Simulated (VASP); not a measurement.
The system is CuF2.

```
Cu F
1.0
     3.15892    0.00000   -0.08822
     0.00000    4.63132    0.00000
    -2.70678    0.00000    4.67593
Cu F
2 4
Direct
  0.50000 0.50000 0.50000
  0.50000 0.00000 0.00000
  0.76037 0.20458 0.79310
  0.23963 0.70458 0.70690
  0.76037 0.29542 0.29310
  0.23963 0.79542 0.20690
```

The cell is a database's computed one.

Base run:

* Program: VASP 6.6.1
* Functional: PBEsol
* Potentials or basis: VASP PAW PBE potentials, release 64 (Cu, F_h)
* Cutoff: 900 eV
* k mesh: 12 × 8 × 8
* Occupations: gaussian, width 0.1 eV
* Spin: no spin polarisation

Its results: band gap on the k mesh none (metal or under the smearing width); pressure -0.7 GPa; largest force 0.004 eV/Å.

Q: The run is repeated on the same cell with these changes: potentials or basis from VASP PAW PBE potentials, release 64 (Cu, F_h) to VASP PAW PBE potentials, release 64 (Cu, F); cutoff from 900 eV to 520 eV; occupations from gaussian, width 0.1 eV to gaussian, width 0.5 eV. What comes out?

A: Band gap on the k mesh none (metal or under the smearing width); pressure 0.8 GPa; largest force 0.161 eV/Å.

Caveats: the PAW data sets were made with another functional, which shifts forces and pressure a little; the run has no spin polarisation; semilocal functionals often make such compounds metallic where correlation or magnetic order opens a gap, which also shifts bond lengths; the cutoff is under 1.25 times the usual one of these potentials, so pressure, stress and relaxed cells hold a basis-set (Pulay) error (some runs).

Time and hardware: of two timed runs behind this (PBEsol single point; inputs of 6 atoms), the shorter needed 4.5 min of wall time and the longer 12 min, on one MPI rank of Intel Xeon 6975P-C (Granite Rapids). Launch command: `mpirun -np 1 vasp_std > vasp.out`. The hosts were shared with other jobs, which can slow a run.
